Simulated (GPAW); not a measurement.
Here is a GPAW 26.7.0 calculation.

File run.py:

```python
from ase import Atoms
from ase.dft.bandgap import bandgap
from ase.io import write
from ase.units import Bohr, GPa
from gpaw import GPAW, PW
from gpaw.elf import elf_from_dft_calculation

atoms = Atoms(['Pb', 'Ti', 'O', 'O', 'O'],
              cell=[[3.8795519, 0.0, 0.0],
                    [0.0, 3.8795519, 0.0],
                    [0.0, 0.0, 4.28588762]],
              scaled_positions=[[0.0, 0.0, 0.12358795],
                                [0.5, 0.5, 0.58251444],
                                [0.5, 0.5, 0.99578232],
                                [0.5, 0.0, 0.49415765],
                                [0.0, 0.5, 0.49415765]],
              pbc=True)

calc = GPAW(mode=PW(800),
            xc='PBE',
            kpts={'size': (7, 7, 6), 'gamma': True},
            occupations={'name': 'fermi-dirac', 'width': 0.05},
            nbands=38,
            convergence={'density': 1e-05, 'energy': 1e-05},
            maxiter=150,
            txt='gpaw.txt')
atoms.calc = calc
energy = atoms.get_potential_energy()
forces = atoms.get_forces()
stress = atoms.get_stress()
calc.write('gs.gpw')
write('result.traj', atoms)
print(f'Energy: {energy:.6f} eV')
print('Forces (eV/A):')
print(forces.round(4))
print('Stress (GPa):', (stress / GPa).round(3))
print('Fermi level:', round(calc.get_fermi_level(), 4), 'eV')
print(f'Gap: {bandgap(calc)[0]:.4f} eV, direct: {bandgap(calc, direct=True)[0]:.4f} eV')

# fields on the real-space grid
write('density.cube', atoms, data=calc.get_pseudo_density() * Bohr**3)
write('potential.cube', atoms, data=calc.get_electrostatic_potential())
write('elf.cube', atoms, data=elf_from_dft_calculation(calc).data)
```

Potentials or basis: GPAW PAW data sets (gpaw-data 1.2.1), pw.

The run is started by

```bash
$ OMP_NUM_THREADS=1 python run.py
```

(1) Predict the largest force.

(2) Estimate the pressure.

Results:

(1) 0.044 eV/Å.

(2) 3.7 GPa.

Caveat: spin-orbit coupling is left out, which as a rule narrows the gap of such compounds by several tenths of an eV; an odd mesh through Γ misses points on the zone boundary, where band edges often lie.

The PBE single point behind this (5 atoms in its input) needed 1.9 min (wall time) on one thread of Arm Neoverse V1. The host was shared with other jobs, which can slow a run.
